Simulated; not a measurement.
The system is Bi2O3.

```
CELL_PARAMETERS angstrom
3.85352 0.00000 0.00000
-1.92676 3.33725 0.00000
0.00000 0.00000 5.92726
ATOMIC_POSITIONS crystal
Bi 0.33333 0.66667 0.24352
Bi 0.66667 0.33333 0.75648
O 0.00000 0.00000 0.00000
O 0.33333 0.66667 0.63152
O 0.66667 0.33333 0.36848
```

Measurements of this composition are mostly on another form, of space group No. 14.

```yaml
Program: an electronic-structure code
Task: single point
Functional: PBE
Potentials_or_basis: built-in PAW
Cutoff: "420 eV (not typed: the program's choice for these potentials)"
k_mesh: 8 × 8 × 5
Occupations: fermi-dirac, width 0.05 eV
Spin: no spin polarisation
```

On this cell: pressure 4.7 GPa; largest force 0.180 eV/Å; band gap on the k mesh 1.31 eV, indirect (least direct gap 1.74 eV).

The same run follows on a disturbed copy (atoms moved at random, drawn with an rms of 0.05 Å):

```
Bi O
1.0
     3.85352    0.00000    0.00000
    -1.92676    3.33725    0.00000
     0.00000    0.00000    5.92726
Bi O
2 3
Direct
  0.33399 0.66540 0.24856
  0.66904 0.32950 0.76043
  0.00334 0.01002 0.99167
  0.32752 0.65847 0.63777
  0.65584 0.32165 0.36780
```

**Question.** What does the disturbed cell give?

**Answer.** The energy moves by +4.8 meV/atom; pressure 4.9 GPa; largest force 0.391 eV/Å; band gap on the k mesh 1.29 eV, indirect (least direct gap 1.73 eV).

Forces in eV/Å, atoms in the order of the input:
```
Bi  -0.044 -0.162 -0.209
Bi  -0.063 -0.088  0.288
O   -0.060 -0.196  0.267
O    0.048  0.172 -0.348
O    0.119  0.275  0.002
```

Stress tensor (GPa, compression positive):
```
 4.85 -0.10 -0.05
-0.10  5.29  0.09
-0.05  0.09  4.66
```

Caveats: odd divisions of the mesh miss points on the zone boundary, where band edges often lie, so the gap on the mesh can be too wide; spin-orbit coupling is left out, which as a rule narrows the gap of such compounds by several tenths of an eV.

A k mesh can miss the band edges.

Of two timed runs behind this (PBE single point; inputs of 5 atoms), the shorter needed 2.2 s of wall time and the longer 13 s, on 2 threads of Arm Neoverse V2. Launch command: `dft run input.yaml --threads 2 --pin off --max-ram 5120MiB --backend cpu --events-out ev --progress --plain --runs-dir out`. The hosts were shared, and the program was a development build.
